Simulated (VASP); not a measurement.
Here is a VASP 6.6.1 calculation.

File INCAR:

```
SYSTEM = MgSb
PREC = Accurate
ENCUT = 520
EDIFF = 1E-7
ISMEAR = 0
SIGMA = 0.15
LREAL = .False.
LASPH = .True.
NELM = 100
ALGO = Normal
ISIF = 2
LWAVE = .False.
LCHARG = .True.
GGA = PE
LELF = .True.
LVHAR = .True.
NBANDS = 10
```

File KPOINTS:

```
regular mesh
0
Gamma
  15 15 12
  0 0 0
```

Contents of POSCAR:

```
MgSb
1.0
    3.6963710873      0.0000000000      0.0000000000
   -1.8481855437      3.2011512634      0.0000000000
    0.0000000000      0.0000000000      4.3380520000
Mg Sb
1 1
Direct
    0.0000000000      0.0000000000      0.0000000000
    0.6666666667      0.3333333333      0.5000000000
```

Potentials or basis: VASP PAW PBE potentials, release 64 (Mg, Sb).

Launch:

```bash
$ cat potpaw_PBE.64/Mg/POTCAR potpaw_PBE.64/Sb/POTCAR > POTCAR
$ mpirun -np 1 vasp_std > vasp.out
```

Q: Predict the pressure.

A: -0.2 GPa.

Q: Estimate the band gap on the k mesh.

A: None (metal or under the smearing width).

Stress tensor (GPa, compression positive):
```
 0.00  0.00  0.00
 0.00  0.00  0.00
 0.00  0.00 -0.55
```

Spin-orbit coupling is left out, which matters for the levels of Sb.

Cost: the PBE single point behind this (2 atoms in its input) took 54 s of wall time on one MPI rank of Intel Xeon Platinum 8375C (Ice Lake). The host was shared, so the time is rough.
